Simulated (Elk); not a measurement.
## Compton profiles of LiF (Fm-3m)

```
Li F
1.0
     0.00000    2.01400    2.01400
     2.01400    0.00000    2.01400
     2.01400    2.01400    0.00000
Li F
1 1
Direct
  0.00000 0.00000 0.00000
  0.50000 0.50000 0.50000
```

Conventional cell: a = 4.028 Å, b = 4.028 Å, c = 4.028 Å, α = 90.00°, β = 90.00°, γ = 90.00°. Around Li (atom 1) lie 6 F at 2.01 Å. Around F (atom 2) lie 6 Li at 2.01 Å.

Unless marked otherwise, the numbers come from PBEsol, all-electron APW+lo in Elk 11.2.3 with local patches, scalar-relativistic. k mesh 12×12×12, Fermi-Dirac smearing of 0.027 eV, RKmax 7.5. Cell and positions are as listed in the database, not relaxed.

The momentum density of the 10 electrons in bands (cores left out) is summed up to 8 bohr⁻¹ and integrated over planes: J(p) = ∬ ρ(p) d²p⊥, in electrons a cell per bohr⁻¹, impulse approximation, no correlation correction.

(1) What are the directional profiles (Cartesian directions)?

(2) How many electrons have |p| along the first direction under 4 bohr⁻¹, and how large is the anisotropy?

Results:

(1) 

```json
{"p (bohr⁻¹)": "0.00", "J[100]": "3.758", "J[110]": "3.718", "J[111]": "3.735"}
{"p (bohr⁻¹)": "0.25", "J[100]": "3.624", "J[110]": "3.638", "J[111]": "3.641"}
{"p (bohr⁻¹)": "0.50", "J[100]": "3.278", "J[110]": "3.328", "J[111]": "3.342"}
{"p (bohr⁻¹)": "0.75", "J[100]": "2.807", "J[110]": "2.819", "J[111]": "2.827"}
{"p (bohr⁻¹)": "1.00", "J[100]": "2.252", "J[110]": "2.221", "J[111]": "2.172"}
{"p (bohr⁻¹)": "1.25", "J[100]": "1.636", "J[110]": "1.580", "J[111]": "1.561"}
{"p (bohr⁻¹)": "1.50", "J[100]": "1.104", "J[110]": "1.082", "J[111]": "1.111"}
{"p (bohr⁻¹)": "1.75", "J[100]": "0.762", "J[110]": "0.778", "J[111]": "0.806"}
{"p (bohr⁻¹)": "2.00", "J[100]": "0.557", "J[110]": "0.594", "J[111]": "0.592"}
{"p (bohr⁻¹)": "2.25", "J[100]": "0.426", "J[110]": "0.459", "J[111]": "0.438"}
{"p (bohr⁻¹)": "2.50", "J[100]": "0.337", "J[110]": "0.334", "J[111]": "0.328"}
{"p (bohr⁻¹)": "2.75", "J[100]": "0.267", "J[110]": "0.239", "J[111]": "0.247"}
{"p (bohr⁻¹)": "3.00", "J[100]": "0.200", "J[110]": "0.181", "J[111]": "0.188"}
{"p (bohr⁻¹)": "3.25", "J[100]": "0.144", "J[110]": "0.146", "J[111]": "0.145"}
{"p (bohr⁻¹)": "3.50", "J[100]": "0.106", "J[110]": "0.119", "J[111]": "0.112"}
{"p (bohr⁻¹)": "3.75", "J[100]": "0.083", "J[110]": "0.090", "J[111]": "0.088"}
{"p (bohr⁻¹)": "4.00", "J[100]": "0.068", "J[110]": "0.067", "J[111]": "0.069"}
```

(2) Twice the area under J[100] is 9.75 (the cutoff trims the planes, and the coarse grid in p adds an error of a per cent or so) of 10; the rest lies at higher momentum, in the tails that orthogonality to the cores and any tightly bound shells give, or beyond the cutoff. Against J[100], the largest difference is J[111] − J[100] near p = 1.00, -0.079, or -2.1 % of J(0).

Caveats: this read-out of Elk was held against a second program or published values on a few crystals only.

The Elk run behind this (2 atoms in its input, one SCF iteration) needed 1.7 min on one thread of AMD EPYC 7R43 (Zen 3). Command: `OMP_NUM_THREADS=1 elk`. The host was shared, so the time is rough.
